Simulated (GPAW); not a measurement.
# AlRh (Pm-3m) in GPAW: notebook

The runs below take AlRh through band structure, with RPBE, revPBE, BLYP, r2SCAN.

Program: GPAW 26.7.0. These are calculated values, not measurements. Logs are shortened: lines on timing, memory, paths and dates and some standing lists are left out, and cuts for length are marked. The log counts tension as positive stress, the text compression.

## Step 1: The crystal as given

The structure is cubic, space group Pm-3m (No. 221). Conventional cell: a = 2.977 Å, b = 2.977 Å, c = 2.977 Å, α = 90.00°, β = 90.00°, γ = 90.00°. Around Rh (site symmetry m-3m) lie 8 Al at 2.58 Å. Al (site symmetry m-3m) has 8 Rh at 2.58 Å as nearest neighbours.

The cell comes from a database or a generator and needn't be the stable form of this composition.

## Step 2: Band structure, RPBE

The input, run.py:

```python
from ase.dft.bandgap import bandgap
from ase.io import read, write
from ase.units import GPa
from gpaw import GPAW, PW

atoms = read('POSCAR')

calc = GPAW(mode=PW(600),
            xc='RPBE',
            kpts={'size': (9, 9, 9), 'gamma': True},
            occupations={'name': 'fermi-dirac', 'width': 0.05},
            nbands=19,
            convergence={'density': 1e-05, 'energy': 1e-05},
            maxiter=150,
            txt='gpaw.txt')
atoms.calc = calc
energy = atoms.get_potential_energy()
forces = atoms.get_forces()
stress = atoms.get_stress()
calc.write('gs.gpw')
write('result.traj', atoms)
print(f'Energy: {energy:.6f} eV')
print('Forces (eV/A):')
print(forces.round(4))
print('Stress (GPa):', (stress / GPa).round(3))
print('Fermi level:', round(calc.get_fermi_level(), 4), 'eV')
print(f'Gap: {bandgap(calc)[0]:.4f} eV, direct: {bandgap(calc, direct=True)[0]:.4f} eV')

path = atoms.cell.bandpath('GXMGRX,MR', npoints=100, eps=1e-4)
bs_calc = calc.fixed_density(kpts=path, symmetry='off', nbands=28,
                             convergence={'bands': 'CBM+6.0', 'eigenstates': 1e-6}, txt='bands.txt')
bs = bs_calc.band_structure()
bs.write('bs.json')
print(f'Gap on the path: {bandgap(bs_calc)[0]:.4f} eV')
```

The input, POSCAR:

```
AlRh
1.0
    2.9773224700      0.0000000000      0.0000000000
    0.0000000000      2.9773224700      0.0000000000
    0.0000000000      0.0000000000      2.9773224700
Rh Al
1 1
Direct
    0.5000000000      0.5000000000      0.5000000000
    0.0000000000      0.0000000000      0.0000000000
```

Potentials or basis: the program's PAW data sets (release 1.2.1) made for this functional, pw.

Command:

```console
$ OMP_NUM_THREADS=1 python run.py
```

gpaw.txt:

```text
__  _  _
 | _ |_)|_||  |
 |__||  | ||/\| - 26.7.0

Input parameters:
  mode=PW(ecut=600.0),
  convergence={'density': 1e-05, 'energy': 1e-05},
  kpts=MonkhorstPack(size=(9, 9, 9), gamma=True),
  maxiter=150,
  nbands=19,
  occupations=Occupations(name='fermi-dirac', width=0.05),
  xc=XC(name='RPBE')

Diagonalizing LCAO Hamiltonian
Converting LCAO to pw mode
   .------.
  /|      |
 * |      |
 | |  Rh  |
 | .------.
 |/      /
 Al-----*

Atoms  # Å, Bohr magnetons
|   | symbol |        x |        y |        z |    initial magnetic moments |
|---|--------|----------|----------|----------|-----------------------------|
| 0 |     Rh | 1.488661 | 1.488661 | 1.488661 | ( 0.0000,  0.0000,  0.0000) |
| 1 |     Al | 0.000000 | 0.000000 | 0.000000 | ( 0.0000,  0.0000,  0.0000) |

Unit cell  # Å
| periodic |        x |        y |        z |  lengths |    angles |
|----------|----------|----------|----------|----------|-----------|
|      yes | 2.977322 | 0.000000 | 0.000000 | 2.977322 | 90.000000 |
|      yes | 0.000000 | 2.977322 | 0.000000 | 2.977322 | 90.000000 |
|      yes | 0.000000 | 0.000000 | 2.977322 | 2.977322 | 90.000000 |

Number of symmetries: 48
Symmetry operations  # r_c * U_cc + t_c -> r_c
|    | kind |            matrix            |
|----|------|------------------------------|
|  0 |  E   |  1, 0, 0,  0, 1, 0,  0, 0, 1 |
|  1 |  σ   |  1, 0, 0,  0, 1, 0,  0, 0,-1 |
|  2 |  σ   |  1, 0, 0,  0, 0, 1,  0, 1, 0 |
|  3 |  C4  |  1, 0, 0,  0, 0, 1,  0,-1, 0 |
|  4 |  C4  |  1, 0, 0,  0, 0,-1,  0, 1, 0 |
|  5 |  σ   |  1, 0, 0,  0, 0,-1,  0,-1, 0 |
|  6 |  σ   |  1, 0, 0,  0,-1, 0,  0, 0, 1 |
|  7 |  C2  |  1, 0, 0,  0,-1, 0,  0, 0,-1 |
|  8 |  σ   |  0, 1, 0,  1, 0, 0,  0, 0, 1 |
|  9 |  C2  |  0, 1, 0,  1, 0, 0,  0, 0,-1 |
| 10 |  C3  |  0, 1, 0,  0, 0, 1,  1, 0, 0 |
| 11 |  S6  |  0, 1, 0,  0, 0, 1, -1, 0, 0 |
| 12 |  S6  |  0, 1, 0,  0, 0,-1,  1, 0, 0 |
| 13 |  C3  |  0, 1, 0,  0, 0,-1, -1, 0, 0 |
| 14 |  C4  |  0, 1, 0, -1, 0, 0,  0, 0, 1 |
| 15 |  S4  |  0, 1, 0, -1, 0, 0,  0, 0,-1 |
| 16 |  C3  |  0, 0, 1,  1, 0, 0,  0, 1, 0 |
| 17 |  S6  |  0, 0, 1,  1, 0, 0,  0,-1, 0 |
| 18 |  σ   |  0, 0, 1,  0, 1, 0,  1, 0, 0 |
| 19 |  C4  |  0, 0, 1,  0, 1, 0, -1, 0, 0 |
| 20 |  C2  |  0, 0, 1,  0,-1, 0,  1, 0, 0 |
| 21 |  S4  |  0, 0, 1,  0,-1, 0, -1, 0, 0 |
| 22 |  S6  |  0, 0, 1, -1, 0, 0,  0, 1, 0 |
| 23 |  C3  |  0, 0, 1, -1, 0, 0,  0,-1, 0 |
| 24 |  S6  |  0, 0,-1,  1, 0, 0,  0, 1, 0 |
| 25 |  C3  |  0, 0,-1,  1, 0, 0,  0,-1, 0 |
| 26 |  C4  |  0, 0,-1,  0, 1, 0,  1, 0, 0 |
| 27 |  σ   |  0, 0,-1,  0, 1, 0, -1, 0, 0 |
| 28 |  S4  |  0, 0,-1,  0,-1, 0,  1, 0, 0 |
| 29 |  C2  |  0, 0,-1,  0,-1, 0, -1, 0, 0 |
| 30 |  C3  |  0, 0,-1, -1, 0, 0,  0, 1, 0 |
| 31 |  S6  |  0, 0,-1, -1, 0, 0,  0,-1, 0 |
| 32 |  C4  |  0,-1, 0,  1, 0, 0,  0, 0, 1 |
| 33 |  S4  |  0,-1, 0,  1, 0, 0,  0, 0,-1 |
| 34 |  S6  |  0,-1, 0,  0, 0, 1,  1, 0, 0 |
| 35 |  C3  |  0,-1, 0,  0, 0, 1, -1, 0, 0 |
| 36 |  C3  |  0,-1, 0,  0, 0,-1,  1, 0, 0 |
| 37 |  S6  |  0,-1, 0,  0, 0,-1, -1, 0, 0 |
| 38 |  σ   |  0,-1, 0, -1, 0, 0,  0, 0, 1 |
| 39 |  C2  |  0,-1, 0, -1, 0, 0,  0, 0,-1 |
| 40 |  σ   | -1, 0, 0,  0, 1, 0,  0, 0, 1 |
| 41 |  C2  | -1, 0, 0,  0, 1, 0,  0, 0,-1 |
| 42 |  C2  | -1, 0, 0,  0, 0, 1,  0, 1, 0 |
| 43 |  S4  | -1, 0, 0,  0, 0, 1,  0,-1, 0 |
| 44 |  S4  | -1, 0, 0,  0, 0,-1,  0, 1, 0 |
| 45 |  C2  | -1, 0, 0,  0, 0,-1,  0,-1, 0 |
| 46 |  C2  | -1, 0, 0,  0,-1, 0,  0, 0, 1 |
| 47 |  i   | -1, 0, 0,  0,-1, 0,  0, 0,-1 |

BZ-sampling:
  Number of BZ points: 729
  Number of IBZ points: 35

  Monkhorst-Pack size: [9, 9, 9]
  Monkhorst-Pack shift: [0, 0, 0]

K-points  # in reciprocal-cell coordinates
|     |                                coordinates |     weight |
|-----|--------------------------------------------|------------|
|   0 | (  0.00000000,   0.00000000,   0.00000000) | 0.00137174 |
|   1 | (  0.11111111,   0.00000000,   0.00000000) | 0.00823045 |
|   2 | (  0.11111111,   0.11111111,   0.00000000) | 0.01646091 |
|   3 | (  0.11111111,   0.11111111,   0.11111111) | 0.01097394 |
|   4 | (  0.22222222,   0.00000000,   0.00000000) | 0.00823045 |
|   5 | (  0.22222222,   0.11111111,   0.00000000) | 0.03292181 |
|   6 | (  0.22222222,   0.11111111,   0.11111111) | 0.03292181 |
|   7 | (  0.22222222,   0.22222222,   0.00000000) | 0.01646091 |
|   8 | (  0.22222222,   0.22222222,   0.11111111) | 0.03292181 |
|   9 | (  0.22222222,   0.22222222,   0.22222222) | 0.01097394 |
| ... |                                            |            |
|  34 | (  0.44444444,   0.44444444,   0.44444444) | 0.01097394 |

Plane wave coefficients: 897
Cutoff: 600.0 eV

Spin-components: 1 (collinear spins)
Bands:           19
Projectors:      11
Spin-degeneracy: 2
Datatype:        complex128

Parallelization:
  kpt:    1
  domain: 1
  band:   1

Density:
  Valence electrons: 18.0
  Components: 1
  Grid points: [18 18 18]
  Charge: 0.0  # |e|

Potential:
  Grid points: [18 18 18]

species:
  Rh:
    name:    Rhodium
    Z:       45.0
    valence: 15
    core:    30
    charge:  0.0  # [|e|]
    compensation charges:
      type: gauss
      rc: 0.38  # [Å]
      lmax: 2
    cutoffs:
      filter: 2.48  # [Å]
      core: 2.35  # [Å]
    projectors
    | kind |    occ | energy [eV] | rcut [Å] |
    |------|--------|-------------|----------|
    |   5s |  1.000 |      -4.181 |    1.270 |
    |   4p |  6.000 |     -50.375 |    1.381 |
    |   5p |  0.000 |      -0.858 |    1.381 |
    |   4d |  8.000 |      -5.883 |    1.244 |
    |    s |        |      23.030 |    1.270 |
    |    d |        |      21.328 |    1.244 |

    Using partial waves for Rh as LCAO basis

  Al:
    name:    Aluminium
    Z:       13.0
    valence: 3
    core:    10
    charge:  0.0  # [|e|]
    compensation charges:
      type: gauss
      rc: 0.34  # [Å]
      lmax: 2
    cutoffs:
      filter: 1.91  # [Å]
      core: 2.36  # [Å]
    projectors
    | kind |    occ | energy [eV] | rcut [Å] |
    |------|--------|-------------|----------|
    |   3s |  2.000 |      -7.732 |    1.085 |
    |   3p |  1.000 |      -2.717 |    1.085 |
    |    s |        |      19.479 |    1.085 |
    |    p |        |      24.495 |    1.085 |
    |    d |        |       0.000 |    1.085 |

    Using partial waves for Al as LCAO basis

Reference energy: -136749.394872  # eV

eigensolver:
  PPCG
  Converge bands: occupied
  niter=2

density mixing:
  MSR1-Mixer
  Pratt-step length: 0.05
  Maximum mixing coefficient: 0.75
  Old densities: 10
  SVD Regularization: 0.005
  Good broyden scale: 1.0
  Trust region scale: 1.0
  Backstep threshold: 4.0
  History deletion threshold: 6.0
  Fourier metric: weight=20.0, sigma=0.015

occupation numbers:
  Fermi-Dirac:
    width: 0.0500  # eV

poisson solver:
  ecut: 4800.0  # eV

xc functional:
  name: RPBE with 2 nearest neighbor stencil

convergence criteria:
- Maximum integral of absolute [dens]ity change: 1e-05 electrons / valence electron
- Maximum [total energy] change in last 3 cyles: 1e-05 eV / valence electron
- Maximum integral of absolute [eigenst]ate change: 4e-08 eV^2 / valence electron
maximum number of iterations: 150

SCF iterations
|iter     | |      energy | eigst |  dens |
|---------|-|-------------|-------|-------|
|iter:   1| |  -12.795427 | +0.47 |       |
|iter:   2| |  -12.588303 | -2.41 | -1.03 |
|iter:   3| |  -12.206374 | -1.92 | -1.10 |
|iter:   4| |  -12.201502 | -2.93 | -1.63 |
|iter:   5| |  -12.202751 | -2.81 | -1.87 |
|iter:   6| |  -12.203063 | -4.73 | -2.84 |
|iter:   7| |  -12.203167 | -4.92 | -3.19 |
|iter:   8| |  -12.203168c| -7.14 | -4.14 |
|iter:   9| |  -12.203168c| -7.51c| -4.43 |
|iter:  10| |  -12.203168c| -8.33c| -5.87c|

Converged in 10 steps
Energy contributions relative to reference atoms: (reference = -136749.394872)

Energy contributions:
  Kinetic:           6.775154
  Coulomb:          -6.122729
  Zero:             -0.014456
  External:          0.000000
  Xc:              -12.839889
  Entropy:          -0.002494
  Spinorbit:         0.000000
  ----------------------------
  Free energy:     -12.204415
  Extrapolated:    -12.203168

dipole moment: (-5.068297, -5.068297, -5.068297)  # |e|*Ang

Fermi level: 11.139
Eigenvalues  # (at kpt = [0.000, 0.000, 0.000])
| band index |      eig [eV] | occ [0-2] |
|------------|---------------|-----------|
|          0 |       -35.544 |     2.000 |
|          1 |       -35.544 |     2.000 |
|          2 |       -35.544 |     2.000 |
|          3 |         0.366 |     2.000 |
|          4 |         6.255 |     2.000 |
|          5 |         6.255 |     2.000 |
|          6 |         9.511 |     2.000 |
|          7 |         9.511 |     2.000 |
|          8 |         9.511 |     2.000 |
|          9 |        16.303 |     0.000 |
|         10 |        16.303 |     0.000 |
|         11 |        16.303 |     0.000 |
|         12 |        20.720 |     0.000 |
|         13 |        20.720 |     0.000 |
|         14 |        25.222 |     0.000 |
|         15 |        30.830 |     0.000 |
|         16 |        30.830 |     0.000 |
|        ... |               |           |
|         18 |        31.920 |     0.000 |

No gap
No difference between direct/indirect transitions

Forces  # eV/Ang
|        x |        y |        z |
|----------|----------|----------|
| -0.00000 | -0.00000 | -0.00000 |  # Rh   0
|  0.00000 |  0.00000 |  0.00000 |  # Al   1

Stress tensor  # eV/Ang^3
|         x |         y |         z |
|-----------|-----------|-----------|
| -0.065489 | -0.000000 |  0.000000 |
| -0.000000 | -0.065489 |  0.000000 |
|  0.000000 |  0.000000 | -0.065489 |

# Writing to gs.gpw (mode='')
```

Wall time 38 s (1 thread of Arm Neoverse V1, shared host); peak memory 0.22 GiB.

Results:

```yaml
Free_energy: -12.2044 eV
Pressure: 10.5 GPa
Band_gap_along_the_path: none (metal or under the smearing width)
```

Levels at the corners of the path, in eV from the Fermi level:
| point | band 6 | band 7 | band 8 | band 9 | band 10 | band 11 | band 12 |
| --- | --- | --- | --- | --- | --- | --- | --- |
| Γ | -4.88 | -1.63 | -1.63 | -1.63 | 5.16 | 5.16 | 5.16 |
| X | -4.19 | -3.13 | -3.13 | -1.42 | 0.36 | 6.70 | 10.15 |
| M | -2.77 | -2.77 | -2.46 | -2.46 | -0.48 | 3.59 | 4.49 |
| Γ | -4.88 | -1.63 | -1.63 | -1.63 | 5.16 | 5.16 | 5.16 |
| R | -5.82 | -0.40 | -0.40 | 1.91 | 2.94 | 2.94 | 2.94 |
| X | -4.19 | -3.13 | -3.13 | -1.42 | 0.36 | 6.70 | 10.15 |
| M | -2.77 | -2.77 | -2.46 | -2.46 | -0.48 | 3.59 | 4.49 |
| R | -5.82 | -0.40 | -0.40 | 1.91 | 2.94 | 2.94 | 2.94 |

(Continued in part 2 of 2.)
